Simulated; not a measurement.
Set up this calculation, as the native input.

| Property | Result |
| --- | --- |
| Task | projected density of states |
| Functional | r2SCAN |
| Dispersion | D3(BJ)-ATM |
| Potentials or basis | built-in PAW |
| Cutoff | 500 eV (not typed: the program's choice for these potentials) |
| k mesh | 8 × 8 × 8 |
| Occupations | fixed |
| Spin | no spin polarisation |

MgSe:

```
Se Mg
1.0
     0.00000    2.65079    2.65079
     2.65079    0.00000    2.65079
     2.65079    2.65079    0.00000
Se Mg
1 1
Cartesian
  2.6508 2.6508 2.6508
  0.0000 0.0000 0.0000
```

The cell isn't the ideal one: volume scaled by 0.92.

One way to write it, as run:

input.yaml

```yaml
crystal:
  lattice:
    - [0.0, 2.6507908459, 2.6507908459]
    - [2.6507908459, 0.0, 2.6507908459]
    - [2.6507908459, 2.6507908459, 0.0]
  atoms:
    - { symbol: Se, position: [0.5, 0.5, 0.5] }
    - { symbol: Mg, position: [0.0, 0.0, 0.0] }
hamiltonian:
  xc: r2scan
  pseudopotentials: { kind: paw, core: small }
  dispersion: d3bjatm
kpoints:
  mp_grid: { grid: [8, 8, 8] }
scf:
  occupations: { method: fixed }
  n_extra_bands: 6
output:
  forces: true
  stress: true
  eigenvalues: true
  dos: { projected: true, de: 0.05, nscf_kmesh: { grid: [12, 12, 12] } }
```

Potentials or basis: built-in PAW.

Run with:

```console
$ dft run input.yaml --threads 1 --pin off --max-ram 2560MiB --backend cpu --events-out ev --progress --plain --runs-dir out
```

Results of the run:

```yaml
Pressure: 6.4 GPa
Band_gap_on_the_k_mesh: 2.64 eV, indirect (least direct gap 4.16 eV)
```

Caveat: the PAW data sets come from PBE, with cores solved anew for the run's functional, which leaves a small shift of forces and pressure.

Run time: 5.5 s on 1 thread of Arm Neoverse V2 (shared host), peak memory 0.41 GiB.
